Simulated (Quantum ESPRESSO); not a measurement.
# CrClO (Pmmn) in Quantum ESPRESSO: further runs

Aim: see how the results for CrClO move with the level of theory and the settings. Levels: PBEsol, r2SCAN. Tasks: band structure.

Program: Quantum ESPRESSO 7.5. These are calculated values, not measurements. Logs are shortened: lines on timing, memory, paths and dates and some standing lists are left out, and cuts for length are marked.

### Step 1. Starting point

The structure is orthorhombic, space group Pmmn (No. 59). The conventional cell has a = 3.190 Å, b = 3.867 Å, c = 7.952 Å, α = 90.00°, β = 90.00°, γ = 90.00°. Around Cr (site symmetry mm2) lie 4 O at 1.98 to 2.03 Å. Cl (site symmetry mm2) is surrounded by 2 Cr at 2.32 Å. O (site symmetry mm2) has 4 Cr at 1.98 to 2.03 Å as nearest neighbours.

The cell is a database's computed one.

### Step 2. Band structure, PBEsol, collinear spin, ferromagnetic start

File pw.in:

```
&CONTROL
  calculation = 'scf'
  prefix = 'pwscf'
  outdir = './tmp'
  pseudo_dir = './pseudo'
  tprnfor = .true.
  tstress = .true.
  disk_io = 'low'
/
&SYSTEM
  ibrav = 0
  celldm(1) = 8
  nat = 6
  ntyp = 3
  ecutwfc = 45
  ecutrho = 360
  nbnd = 40
  occupations = 'smearing'
  smearing = 'fd'
  degauss = 0.00367493
  nspin = 2
  starting_magnetization(1) = 0.2143
  starting_magnetization(2) = 0
  starting_magnetization(3) = 0
/
&ELECTRONS
  conv_thr = 1.2d-09
  electron_maxstep = 120
  mixing_beta = 0.3
/
ATOMIC_SPECIES
Cr    51.9961 cr_pbesol_v1.5.uspp.F.UPF
Cl    35.4500 cl_pbesol_v1.4.uspp.F.UPF
O     15.9990 o_pbesol_v1.2.uspp.F.UPF
CELL_PARAMETERS alat
  0.7535461548307   0.0000000000000   0.0000000000000
  0.0000000000000   0.9133425581106   0.0000000000000
  0.0000000000000   0.0000000000000   1.8784965310651
ATOMIC_POSITIONS crystal
Cr     0.5000000000    0.5000000000    0.8939596800
Cr     0.0000000000    0.0000000000    0.1060403200
Cl     0.5000000000    0.0000000000    0.3185780600
Cl     0.0000000000    0.5000000000    0.6814219400
O      0.0000000000    0.5000000000    0.0521821000
O      0.5000000000    0.0000000000    0.9478179000
K_POINTS automatic
8 7 4 0 0 0
```

File bands.in:

```
&CONTROL
  calculation = 'bands'
  prefix = 'pwscf'
  outdir = './tmp'
  pseudo_dir = './pseudo'
  disk_io = 'low'
  verbosity = 'high'
/
&SYSTEM
  ibrav = 0
  celldm(1) = 8
  nat = 6
  ntyp = 3
  ecutwfc = 45
  ecutrho = 360
  nbnd = 40
  occupations = 'smearing'
  smearing = 'fd'
  degauss = 0.00367493
  nspin = 2
  starting_magnetization(1) = 0.2143
  starting_magnetization(2) = 0
  starting_magnetization(3) = 0
/
&ELECTRONS
  conv_thr = 1d-08
  electron_maxstep = 120
  mixing_beta = 0.3
  diago_full_acc = .true.
  startingwfc = 'random'
/
ATOMIC_SPECIES
Cr    51.9961 cr_pbesol_v1.5.uspp.F.UPF
Cl    35.4500 cl_pbesol_v1.4.uspp.F.UPF
O     15.9990 o_pbesol_v1.2.uspp.F.UPF
CELL_PARAMETERS alat
  0.7535461548307   0.0000000000000   0.0000000000000
  0.0000000000000   0.9133425581106   0.0000000000000
  0.0000000000000   0.0000000000000   1.8784965310651
ATOMIC_POSITIONS crystal
Cr     0.5000000000    0.5000000000    0.8939596800
Cr     0.0000000000    0.0000000000    0.1060403200
Cl     0.5000000000    0.0000000000    0.3185780600
Cl     0.0000000000    0.5000000000    0.6814219400
O      0.0000000000    0.5000000000    0.0521821000
O      0.5000000000    0.0000000000    0.9478179000
K_POINTS crystal
60
 0.0000000000  0.0000000000  0.0000000000 1
 0.0833333333  0.0000000000  0.0000000000 1
 0.1666666667  0.0000000000  0.0000000000 1
 0.2500000000  0.0000000000  0.0000000000 1
 0.3333333333  0.0000000000  0.0000000000 1
 0.4166666667  0.0000000000  0.0000000000 1
 0.5000000000  0.0000000000  0.0000000000 1
 0.5000000000  0.1000000000  0.0000000000 1
 0.5000000000  0.2000000000  0.0000000000 1
 0.5000000000  0.3000000000  0.0000000000 1
 0.5000000000  0.4000000000  0.0000000000 1
 0.5000000000  0.5000000000  0.0000000000 1
 0.4166666667  0.5000000000  0.0000000000 1
 0.3333333333  0.5000000000  0.0000000000 1
 0.2500000000  0.5000000000  0.0000000000 1
 0.1666666667  0.5000000000  0.0000000000 1
 0.0833333333  0.5000000000  0.0000000000 1
 0.0000000000  0.5000000000  0.0000000000 1
 0.0000000000  0.4000000000  0.0000000000 1
 0.0000000000  0.3000000000  0.0000000000 1
 0.0000000000  0.2000000000  0.0000000000 1
 0.0000000000  0.1000000000  0.0000000000 1
 0.0000000000  0.0000000000  0.0000000000 1
 0.0000000000  0.0000000000  0.2500000000 1
 0.0000000000  0.0000000000  0.5000000000 1
 0.0833333333  0.0000000000  0.5000000000 1
 0.1666666667  0.0000000000  0.5000000000 1
 0.2500000000  0.0000000000  0.5000000000 1
 0.3333333333  0.0000000000  0.5000000000 1
 0.4166666667  0.0000000000  0.5000000000 1
 0.5000000000  0.0000000000  0.5000000000 1
 0.5000000000  0.1000000000  0.5000000000 1
 0.5000000000  0.2000000000  0.5000000000 1
 0.5000000000  0.3000000000  0.5000000000 1
 0.5000000000  0.4000000000  0.5000000000 1
 0.5000000000  0.5000000000  0.5000000000 1
 0.4285714286  0.5000000000  0.5000000000 1
 0.3571428571  0.5000000000  0.5000000000 1
 0.2857142857  0.5000000000  0.5000000000 1
 0.2142857143  0.5000000000  0.5000000000 1
 0.1428571429  0.5000000000  0.5000000000 1
 0.0714285714  0.5000000000  0.5000000000 1
 0.0000000000  0.5000000000  0.5000000000 1
 0.0000000000  0.4166666667  0.5000000000 1
 0.0000000000  0.3333333333  0.5000000000 1
 0.0000000000  0.2500000000  0.5000000000 1
 0.0000000000  0.1666666667  0.5000000000 1
 0.0000000000  0.0833333333  0.5000000000 1
 0.0000000000  0.0000000000  0.5000000000 1
 0.0000000000  0.5000000000  0.0000000000 1
 0.0000000000  0.5000000000  0.1666666667 1
 0.0000000000  0.5000000000  0.3333333333 1
 0.0000000000  0.5000000000  0.5000000000 1
 0.5000000000  0.0000000000  0.5000000000 1
 0.5000000000  0.0000000000  0.3333333333 1
 0.5000000000  0.0000000000  0.1666666667 1
 0.5000000000  0.0000000000  0.0000000000 1
 0.5000000000  0.5000000000  0.0000000000 1
 0.5000000000  0.5000000000  0.2500000000 1
 0.5000000000  0.5000000000  0.5000000000 1
```

Potentials or basis: GBRV 1.5 PBEsol.

On the command line:

```bash
> OMP_NUM_THREADS=1 mpirun -n 2 pw.x -nk 2 -in pw.in > pw.out
> OMP_NUM_THREADS=1 mpirun -n 2 pw.x -nk 2 -in bands.in > bands.out
```

pw.out:

```text
This program is part of the open-source Quantum ESPRESSO suite
     for quantum simulation of materials; please cite
         "P. Giannozzi et al., J. Phys.:Condens. Matter 21 395502 (2009);
         "P. Giannozzi et al., J. Phys.:Condens. Matter 29 465901 (2017);
         "P. Giannozzi et al., J. Chem. Phys. 152 154105 (2020);
     in publications or presentations arising from this work. More details at

     Message from routine setup:
     using ibrav=0 with symmetry is DISCOURAGED, use correct ibrav instead

     K-points division:     npool     =       2
     Subspace diagonalization in iterative solution of the eigenvalue problem:
     a serial algorithm will be used

     G-vector sticks info
     --------------------
     sticks:   dense  smooth     PW     G-vecs:    dense   smooth      PW
     Sum        1265     631    195                76399    27015    4477

     Using Slab Decomposition

     bravais-lattice index     =            0
     lattice parameter (alat)  =       8.0000  a.u.
     unit-cell volume          =     661.9481 (a.u.)^3
     number of atoms/cell      =            6
     number of atomic types    =            3
     number of electrons       =        54.00
     number of Kohn-Sham states=           40
     kinetic-energy cutoff     =      45.0000  Ry
     charge density cutoff     =     360.0000  Ry
     scf convergence threshold =      1.2E-09
     mixing beta               =       0.3000
     number of iterations used =            8  plain     mixing
     Exchange-correlation= SLA  PW   PSX  PSC
                           (   1   4  10   8   0   0   0)

     celldm(1)=   8.000000  celldm(2)=   0.000000  celldm(3)=   0.000000
     celldm(4)=   0.000000  celldm(5)=   0.000000  celldm(6)=   0.000000

     crystal axes: (cart. coord. in units of alat)
               a(1) = (   0.753546   0.000000   0.000000 )
               a(2) = (   0.000000   0.913343   0.000000 )
               a(3) = (   0.000000   0.000000   1.878497 )

     reciprocal axes: (cart. coord. in units 2 pi/alat)
               b(1) = (  1.327059  0.000000  0.000000 )
               b(2) = (  0.000000  1.094879  0.000000 )
               b(3) = (  0.000000  0.000000  0.532341 )

     PseudoPot. # 1 for Cr read from file:
     cr_pbesol_v1.5.uspp.F.UPF
     Pseudo is Ultrasoft + core correction, Zval = 14.0
     Generated by new atomic code, or converted to UPF format
     Using radial grid of  857 points,  6 beta functions with:
                l(1) =   0
                l(2) =   0
                l(3) =   1
                l(4) =   1
                l(5) =   2
                l(6) =   2
     Q(r) pseudized with  8 coefficients,  rinner =    0.950   0.950   0.950
                                                       0.950   0.950

     PseudoPot. # 2 for Cl read from file:
     cl_pbesol_v1.4.uspp.F.UPF
     Pseudo is Ultrasoft + core correction, Zval =  7.0
     Generated by new atomic code, or converted to UPF format
     Using radial grid of  909 points,  6 beta functions with:
                l(1) =   0
                l(2) =   0
                l(3) =   1
                l(4) =   1
                l(5) =   2
                l(6) =   2
     Q(r) pseudized with  8 coefficients,  rinner =    1.300   1.300   1.300
                                                       1.300   1.300

     PseudoPot. # 3 for O  read from file:
     o_pbesol_v1.2.uspp.F.UPF
     Pseudo is Ultrasoft + core correction, Zval =  6.0
     Generated by new atomic code, or converted to UPF format
     Using radial grid of  737 points,  5 beta functions with:
                l(1) =   0
                l(2) =   0
                l(3) =   1
                l(4) =   1
                l(5) =   2
     Q(r) pseudized with  8 coefficients,  rinner =    0.900   0.900   0.900
                                                       0.900   0.900

     atomic species   valence    mass     pseudopotential
     Cr               14.00    51.99610     Cr( 1.00)
     Cl                7.00    35.45000     Cl( 1.00)
[... 50 lines left out ...]

     total energy              =    -481.75538760 Ry
     estimated scf accuracy    <       1.43005671 Ry

     total magnetization       =     5.99 Bohr mag/cell
     absolute magnetization    =     6.11 Bohr mag/cell

     iteration #  2     ecut=    45.00 Ry     beta= 0.30
     Davidson diagonalization with overlap
     ethr =  2.65E-03,  avg # of iterations =  2.4

     negative rho (up, down):  1.573E-02 1.775E-02

     total energy              =    -482.00848083 Ry
     estimated scf accuracy    <       0.15218465 Ry

     total magnetization       =     6.00 Bohr mag/cell
     absolute magnetization    =     6.17 Bohr mag/cell

     iteration #  3     ecut=    45.00 Ry     beta= 0.30
     Davidson diagonalization with overlap
     ethr =  2.82E-04,  avg # of iterations =  4.4

     negative rho (up, down):  1.509E-02 2.000E-02

     total energy              =    -482.03390731 Ry
     estimated scf accuracy    <       0.03498407 Ry

     total magnetization       =     6.00 Bohr mag/cell
     absolute magnetization    =     6.19 Bohr mag/cell

     iteration #  4     ecut=    45.00 Ry     beta= 0.30
     Davidson diagonalization with overlap
     ethr =  6.48E-05,  avg # of iterations =  5.1

     negative rho (up, down):  1.497E-02 2.165E-02

     total energy              =    -482.04165675 Ry
     estimated scf accuracy    <       0.00764164 Ry
[... 88 lines left out ...]
     iteration # 12     ecut=    45.00 Ry     beta= 0.30
     Davidson diagonalization with overlap
     ethr =  1.88E-10,  avg # of iterations =  2.0

     negative rho (up, down):  1.490E-02 2.223E-02

     total energy              =    -482.04339977 Ry
     estimated scf accuracy    <          6.9E-09 Ry

     total magnetization       =     6.00 Bohr mag/cell
     absolute magnetization    =     6.23 Bohr mag/cell

     iteration # 13     ecut=    45.00 Ry     beta= 0.30
     Davidson diagonalization with overlap
     ethr =  1.27E-11,  avg # of iterations =  1.8

     negative rho (up, down):  1.490E-02 2.223E-02

     total energy              =    -482.04339983 Ry
     estimated scf accuracy    <          1.9E-09 Ry

     total magnetization       =     6.00 Bohr mag/cell
     absolute magnetization    =     6.23 Bohr mag/cell

     iteration # 14     ecut=    45.00 Ry     beta= 0.30
     Davidson diagonalization with overlap
     ethr =  3.51E-12,  avg # of iterations =  2.0

     negative rho (up, down):  1.490E-02 2.223E-02

     Magnetic moment per site  (integrated on atomic sphere of radius R)
     atom   1 (R=0.193)  charge= 10.9056  magn=  2.4131
     atom   2 (R=0.193)  charge= 10.9056  magn=  2.4131
     atom   3 (R=0.226)  charge=  5.0295  magn=  0.0079
     atom   4 (R=0.226)  charge=  5.0295  magn=  0.0079
     atom   5 (R=0.193)  charge=  5.4529  magn= -0.0079
     atom   6 (R=0.193)  charge=  5.4529  magn= -0.0079

     End of self-consistent calculation

     Number of k-points >= 100: set verbosity='high' to print the bands.

     the Fermi energy is     7.2026 ev

!    total energy              =    -482.04339989 Ry
     estimated scf accuracy    <          6.0E-10 Ry
     smearing contrib. (-TS)   =      -0.00000685 Ry
     internal energy E=F+TS    =    -482.04339303 Ry

     The total energy is F=E-TS. E is the sum of the following terms:
     one-electron contribution =    -492.39509087 Ry
     hartree contribution      =     264.60906525 Ry
     xc contribution           =     -77.71767827 Ry
     ewald contribution        =    -176.53968914 Ry

     total magnetization       =     6.00 Bohr mag/cell
     absolute magnetization    =     6.23 Bohr mag/cell

     convergence has been achieved in  14 iterations

     negative rho (up, down):  1.490E-02 2.223E-02

     Forces acting on atoms (cartesian axes, Ry/au):

     atom    1 type  1   force =     0.00000000    0.00000000    0.00056963
     atom    2 type  1   force =     0.00000000    0.00000000   -0.00056963
     atom    3 type  2   force =     0.00000000    0.00000000   -0.00938565
     atom    4 type  2   force =     0.00000000    0.00000000    0.00938565
     atom    5 type  3   force =     0.00000000    0.00000000   -0.00607299
     atom    6 type  3   force =     0.00000000    0.00000000    0.00607299

     Total force =     0.015830     Total SCF correction =     0.000059

     Computing stress (Cartesian axis) and pressure

     negative rho (up, down):  1.490E-02 2.223E-02
          total   stress  (Ry/bohr**3)                   (kbar)     P=      -24.95
  -0.00019492   0.00000000   0.00000000          -28.67        0.00        0.00
   0.00000000  -0.00017154   0.00000000            0.00      -25.23        0.00
   0.00000000   0.00000000  -0.00014229            0.00        0.00      -20.93

=------------------------------------------------------------------------------=
   JOB DONE.
=------------------------------------------------------------------------------=
```

Run time: 6 min. Hardware: 2 MPI ranks of Arm Neoverse V2, shared host; peak memory 0.68 GiB.

Results:

| Item | Value |
| --- | --- |
| Free energy | -6558.5346 eV |
| Pressure | -2.5 GPa |
| Largest force | 0.241 eV/Å |
| Band gap on the k mesh | 0.53 eV, indirect (least direct gap 0.63 eV) |
| Band gap along the path | 0.50 eV, indirect (least direct gap 0.63 eV) |
| Net moment | 6.00 μB per cell |
| Absolute moment | 6.23 μB per cell |
| Site moments | Cr +2.41; Cl +0.01; O -0.01 μB |
| Valence electrons inside the program's atomic spheres | Cr 10.91; Cl 5.03; O 5.45 |

Forces on the atoms (eV/Å):
```
Cr   0.000  0.000  0.015
Cr   0.000  0.000 -0.015
Cl   0.000  0.000 -0.241
Cl   0.000  0.000  0.241
O    0.000  0.000 -0.156
O    0.000  0.000  0.156
```

Levels at the corners of the path, in eV from the valence-band top:
Spin up:
```csv
point,band 27,band 28,band 29,band 30,band 31,band 32,band 33,band 34
Γ,-1.19,-1.15,-0.45,-0.09,0.71,1.20,1.54,1.54
X,-0.97,-0.97,-0.82,-0.82,0.74,0.74,1.39,1.39
S,-1.04,-1.04,-0.50,-0.50,1.43,1.43,2.26,2.26
Y,-0.78,-0.78,-0.41,-0.41,1.73,1.73,1.92,1.92
Γ,-1.19,-1.15,-0.45,-0.09,0.71,1.20,1.54,1.54
Z,-1.18,-1.15,-0.55,0.00,0.63,1.26,1.47,1.63
U,-0.98,-0.98,-0.81,-0.81,0.68,0.68,1.51,1.51
R,-1.03,-1.03,-0.54,-0.54,1.40,1.40,2.24,2.24
T,-0.78,-0.78,-0.46,-0.46,1.73,1.73,1.82,1.82
Z,-1.18,-1.15,-0.55,0.00,0.63,1.26,1.47,1.63
Y,-0.78,-0.78,-0.41,-0.41,1.73,1.73,1.92,1.92
T,-0.78,-0.78,-0.46,-0.46,1.73,1.73,1.82,1.82
U,-0.98,-0.98,-0.81,-0.81,0.68,0.68,1.51,1.51
X,-0.97,-0.97,-0.82,-0.82,0.74,0.74,1.39,1.39
S,-1.04,-1.04,-0.50,-0.50,1.43,1.43,2.26,2.26
R,-1.03,-1.03,-0.54,-0.54,1.40,1.40,2.24,2.24
```
Spin down:
| point | band 21 | band 22 | band 23 | band 24 | band 25 | band 26 | band 27 | band 28 |
| --- | --- | --- | --- | --- | --- | --- | --- | --- |
| Γ | -2.92 | -2.89 | -2.82 | -2.35 | 1.04 | 1.18 | 1.39 | 2.14 |
| X | -3.67 | -3.67 | -2.53 | -2.53 | 1.50 | 1.50 | 1.99 | 1.99 |
| S | -3.91 | -3.91 | -3.11 | -3.11 | 1.69 | 1.69 | 2.01 | 2.01 |
| Y | -3.26 | -3.26 | -2.72 | -2.72 | 1.13 | 1.13 | 2.06 | 2.06 |
| Γ | -2.92 | -2.89 | -2.82 | -2.35 | 1.04 | 1.18 | 1.39 | 2.14 |
| Z | -3.05 | -2.91 | -2.83 | -2.43 | 1.04 | 1.21 | 1.39 | 2.13 |
| U | -3.73 | -3.73 | -2.53 | -2.53 | 1.52 | 1.52 | 2.00 | 2.00 |
| R | -3.95 | -3.95 | -3.04 | -3.04 | 1.65 | 1.65 | 2.03 | 2.03 |
| T | -2.72 | -2.72 | -2.71 | -2.71 | 1.12 | 1.12 | 2.05 | 2.05 |
| Z | -3.05 | -2.91 | -2.83 | -2.43 | 1.04 | 1.21 | 1.39 | 2.13 |
| Y | -3.26 | -3.26 | -2.72 | -2.72 | 1.13 | 1.13 | 2.06 | 2.06 |
| T | -2.72 | -2.72 | -2.71 | -2.71 | 1.12 | 1.12 | 2.05 | 2.05 |
| U | -3.73 | -3.73 | -2.53 | -2.53 | 1.52 | 1.52 | 2.00 | 2.00 |
| X | -3.67 | -3.67 | -2.53 | -2.53 | 1.50 | 1.50 | 1.99 | 1.99 |
| S | -3.91 | -3.91 | -3.11 | -3.11 | 1.69 | 1.69 | 2.01 | 2.01 |
| R | -3.95 | -3.95 | -3.04 | -3.04 | 1.65 | 1.65 | 2.03 | 2.03 |

Caveat: this functional lacks dispersion, which binds the layers, so the pressure and a relaxed spacing across them are unreliable; only a ferromagnetic start was run, and an antiferromagnetic order may lie lower in energy.

[end of part 1 of 2]
